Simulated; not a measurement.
Runs of the program on TiNi. Symmetry: Pm-3m, No. 221, cubic system. The conventional cell has a = 2.988 Å, b = 2.988 Å, c = 2.988 Å, α = 90.00°, β = 90.00°, γ = 90.00°. Around Ni (site symmetry m-3m) lie 8 Ti at 2.59 Å. Ti (site symmetry m-3m) is surrounded by 8 Ni at 2.59 Å. The cell comes from a database or a generator and needn't be the stable form of this composition.

```tsv
task	level	spin	U	hubbard projectors	double counting	points for each segment of the path	gap on the mesh (eV)	pressure (GPa)	moment (μB)
single point	PBE+U	non-collinear, antiferromagnetic start	Ni d U = 4 eV, Ti d U = 6 eV	ortho-atomic (the default)	fll (the default)	-	none	29.6	2.00
single point	PBE+U	non-collinear, random start	Ni d U = 4 eV, Ti d U = 6 eV	ortho-atomic (the default)	fll (the default)	-	none	29.3	2.00
band structure	PBE	collinear, ferromagnetic start	-	-	-	14	none	3.6	0.00
single point	PBE+U	off	Ni d U = 4 eV, Ti d U = 6 eV	ortho-atomic (the default)	fll (the default)	-	none	(a)	-
```

Alike in all rows: potentials or basis built-in PAW; cell as given; k mesh 7 × 7 × 7; cutoff (eV) 420; smearing fermi-dirac 0.05 eV.

Problem. Fill in the values left out.

Solution. (a) 14.3.

Caveats: the U is typed as a test and isn't derived for this compound (some runs); the magnetic or orbital state may not be the lowest (some runs); the pressure on the cell as given is tens of GPa (some runs); the starting moments weren't kept (some runs); U without spin polarisation on a metal has little footing (some runs).

A gap of «none» marks a metal or a gap under the smearing width.

Wall-clock times with 2 atoms in the input: PBE band structure, 3.2 s; PBE+U single point (3 runs), 1.1 s to 2.8 min each. They ran on 2 threads of Arm Neoverse V2. Launch command: `dft run input.yaml --threads 2 --pin off --max-ram 5632MiB --backend cpu --events-out ev --progress --plain --runs-dir out`. Each time covers all that its run computed. The hosts were shared with other jobs. The program was a development build.
